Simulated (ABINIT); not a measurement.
Runs of ABINIT 10.8.3 (patched build) on SmS. Symmetry: Fm-3m, No. 225, cubic system. The conventional cell has a = 5.880 Å, b = 5.880 Å, c = 5.880 Å, α = 90.00°, β = 90.00°, γ = 90.00°. Sm (site symmetry m-3m) is surrounded by 6 S at 2.94 Å. Around S (site symmetry m-3m) lie 6 Sm at 2.94 Å. 

```csv
task,level,U,cell,k mesh,cutoff (eV),cutoff smearing ecutsm (Ha),stop of the response cycle (tolvrs),acoustic sum rule (asr),fine-grid cutoff,double counting (usepawu),gap on the mesh (eV),pressure (GPa),moment (μB)
phonons,LDA,-,cell relaxed at zero pressure by an earlier run,"4 × 4 × 4, with 4 shifts",544,0.5,1e-08,1,1088.46 eV,-,-,(a),5.74
single point,LDA+U,"Sm f U = 5 eV, J = 0.5 eV",as given,6 × 6 × 6,408,-,-,-,816.342 eV,1,none,-,5.92
relaxation of cell and atoms,LDA,-,relaxed,6 × 6 × 6,544,0.5,-,-,1088.46 eV,-,none,0.0,5.77
single point,LDA,-,cell relaxed,6 × 6 × 6,544,-,-,-,1088.46 eV,-,none,0.0,5.77
```

Alike in all rows: potentials or basis JTH PAW LDA v2.0; spin collinear, ferromagnetic start; smearing fermi-dirac 0.05 eV.

Question: Fill in the values left out.

Answer: (a) -0.1.

Caveats: the magnetic or orbital state may not be the lowest; spin-orbit coupling is left out, which moves the levels of the heavy elements; without U or exact exchange the f levels are misplaced, which can close gaps and shift moments and volumes (some runs); the mesh is coarse for a metal's response (some runs).

A k mesh can miss the band edges, and the runs leave out spin-orbit coupling on Sm.

A gap of «none» marks a metal or a gap under the smearing width.

Wall times: LDA single point (2 atoms), 43 s on one thread; LDA+U single point (2 atoms), 62 s on one thread; LDA cell relaxation (2 atoms), 82 s on 4 MPI ranks; LDA phonon run, 4.7 min on one thread. They ran on Arm Neoverse V1 or Intel Xeon 6975P-C (Granite Rapids). Each time covers all that its run computed. The hosts were shared, so the times are rough.
